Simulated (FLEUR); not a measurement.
# NdN: single point with PBE

Crystal: NdN.

```
Nd N
1.0
     0.00000    2.56600    2.56600
     2.56600    0.00000    2.56600
     2.56600    2.56600    0.00000
Nd N
1 1
Cartesian
  2.5660 2.5660 2.5660
  0.0000 0.0000 0.0000
```

```
Program                  : FLEUR MaX-R8.1 (later development tree)
Task                     : single point
Functional               : PBE
Potentials or basis      : all-electron
Basis                    : FLAPW
Kmax                     : 4.19 1/bohr
k mesh                   : 9 × 9 × 9
Occupations              : fermi-dirac, width 0.05 eV
Spin                     : collinear spin, ferromagnetic start
Starting moments         : [4.5, 0.0] μB
Gmax                     : 13 1/bohr
Muffin-tin radii         : Nd 2.64, N 1.72 bohr
lmax                     : Nd 10, N 8
lnonsphr                 : Nd 10, N 8
Local orbitals a species : Nd 5, N 3
Max iterations           : 60
Mixing factor            : 0.05
Mixer                    : Anderson
Mixer history            : 15
Density convergence      : 1e-05 me/bohr^3
```

```yaml
Band_gap_on_the_k_mesh: none (metal or under the smearing width)
Net_moment: 3.00 μB per cell
Site_moments: Nd +3.04; N -0.22 μB
Valence_electrons_inside_the_program's_atomic_spheres: Nd 11.58; N 4.17 (radii Nd 2.64, N 1.72 bohr)
```

Levels at points of the mesh, in eV from the Fermi level:
Spin up:
```csv
k point,band 9,band 10,band 11,band 12,band 13,band 14
"(0.00, 0.00, 0.00)",-0.47,0.22,0.22,0.22,1.37,1.37
```
Spin down:
| k point | band 4 | band 5 | band 6 | band 7 | band 8 | band 9 | band 10 | band 11 | band 12 | band 13 |
| --- | --- | --- | --- | --- | --- | --- | --- | --- | --- | --- |
| (0.00, 0.00, 0.00) | -16.31 | -12.97 | -1.24 | -1.24 | -1.24 | 1.85 | 2.25 | 2.25 | 2.25 | 2.82 |

Core levels (eV from the Fermi level):
| atom | levels |
| --- | --- |
| 1 Nd | 1s1/2 -43361.3, 2s1/2 -7009.0, 2p1/2 -6630.3, 2p3/2 -6110.2, 3s1/2 -1520.6, 3p1/2 -1359.0, 3p3/2 -1255.2, 4s1/2 -302.4, 3d3/2 -973.9, 3d5/2 -951.4, 4p1/2 -241.3, 4p3/2 -218.7, 4d3/2 -118.4, 4d5/2 -114.4 |
| 2 N | 1s1/2 -375.5 |

It took 5.1 min on 1 thread of Intel(R) Xeon(R) Platinum 8488C (Sapphire Rapids), with other jobs on the host, peak memory 0.08 GiB.

Caveat: the magnetic or orbital state may not be the lowest; spin-orbit coupling is left out, which moves the levels of the heavy elements; without U or exact exchange the f levels are misplaced, which can close gaps and shift moments and volumes. The state reached can hang on the start; a lower one may exist.
